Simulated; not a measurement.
## Straining TaRu

Computed with DFT PBEsol, scalar-relativistic, plane waves, PAW. (420 eV cutoff, 16×16×16 k-mesh, Gaussian smearing of 0.10 eV, no spin polarisation)

Reference structure (relaxed):

```xyz
2
Lattice="3.1398 0.0000 0.0000 0.0000 3.1398 0.0000 0.0000 0.0000 3.1398" Properties=species:S:1:pos:R:3 pbc="T T T"
Ta    1.5699    1.5699    1.5699
Ru    0.0000    0.0000    0.0000
```

Deformation: all cell vectors scaled alike, the atoms relaxed, all within the symmetry that the strain leaves. Energies are extrapolated to zero smearing. Stress is positive in compression, on the Cartesian axes of the cell above.

Spin–orbit coupling is left out, which can shift energies with elements as heavy as these.

```csv
strain (%),ΔE (meV/atom),a (Å),b (Å),c (Å),σxx (GPa),σyy (GPa),σzz (GPa)
-6.0,518.7,2.951,2.951,2.951,74.60,74.60,74.60
-4.0,?,3.014,3.014,3.014,?,?,?
-2.0,?,3.077,3.077,3.077,?,?,?
+0.0,0.0,3.140,3.140,3.140,-0.05,-0.05,-0.05
+2.0,45.0,3.203,3.203,3.203,-14.22,-14.22,-14.22
+4.0,167.1,3.265,3.265,3.265,-24.77,-24.77,-24.77
+6.0,351.8,3.328,3.328,3.328,-32.44,-32.44,-32.44
```

Problem. Fill in the row at -4.0 %.

Solution. ΔE 214.8 meV/atom; σxx 43.15 GPa; σyy 43.15 GPa; σzz 43.15 GPa.

Problem. Fill in the row at -2.0 %.

Solution. ΔE 49.8 meV/atom; σxx 18.70 GPa; σyy 18.70 GPa; σzz 18.70 GPa.

Timing: 7 of the runs behind this (PBEsol single point; inputs of 2 atoms) took 2.2 to 7.5 s of wall time each (median 6.2 s), on one thread of Intel Xeon 6975P-C (Granite Rapids) or Intel Xeon Platinum 8259CL (Skylake/Cascade Lake). Launch command: `dft run input.yaml --threads 1 --pin off --max-ram 2560MiB --backend cpu --events-out ev --progress --plain --runs-dir out`. The hosts were shared, and the program was a development build.
